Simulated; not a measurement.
AlNi$_{3}$ (Fm-3m) under several functionals

Plane-wave DFT with scalar-relativistic PAW potentials. The same structure was relaxed (cell and atoms, symmetry kept) in separate runs at each level. Whether it is the stable form of this composition wasn't checked. No run with spin ends with moments.

```tsv
level	cutoff (eV)	k mesh	V (Å³/atom)	a (Å)	B0 (GPa)
LDA	420	14×14×14	10.604	5.536	–
PBEsol	420	14×14×14	10.957	5.597	201
r2SCAN	500	14×14×14	10.998	5.604	201
PBE	420	14×14×14	11.407	5.672	179
```

Q: Where does PBE+D3(BJ) (420 eV, k mesh 14×14×14) fall?

A: V (Å³/atom) 11.001, a (Å) 5.604. Its volume is between those of r2SCAN and PBE. The usual order of volumes, LDA < PBEsol < PBE, holds here (10.604, 10.957, 11.407 Å³/atom). As a rule LDA overbinds; PBEsol, built on the gradient expansion of slowly varying densities, lies between LDA and PBE; PBE's stronger gradient term for exchange weakens bonds. Adding D3 to PBE changes the volume by -3.6 %; the term is attractive, so it pulls cells in. In metals the pairwise form ignores screening by the conduction electrons and often pulls in too far. r2SCAN lies 3.6 % under PBE in volume. B0 goes from 200.9 to 179.4 GPa as the volume grows by 4.1 %; on one curve with B' = 4.6 the volume alone, B ∝ V^(−B'), would give 167.3 GPa, and the rest of the difference is the functional's own stiffness.

Run times: 20 of the runs behind this (inputs of 4 atoms) took 3 s to 3.6 min of wall time each (median 16 s), on one thread of various AMD EPYC and Intel Xeon processors (where recorded). Among them: PBEsol single point (4 runs), 3 to 4 s each; r2SCAN cell relaxation, 3.6 min. The times give a sense of scale, and aren't a controlled comparison. Some hosts were shared, so the times are rough. The program was a development build.
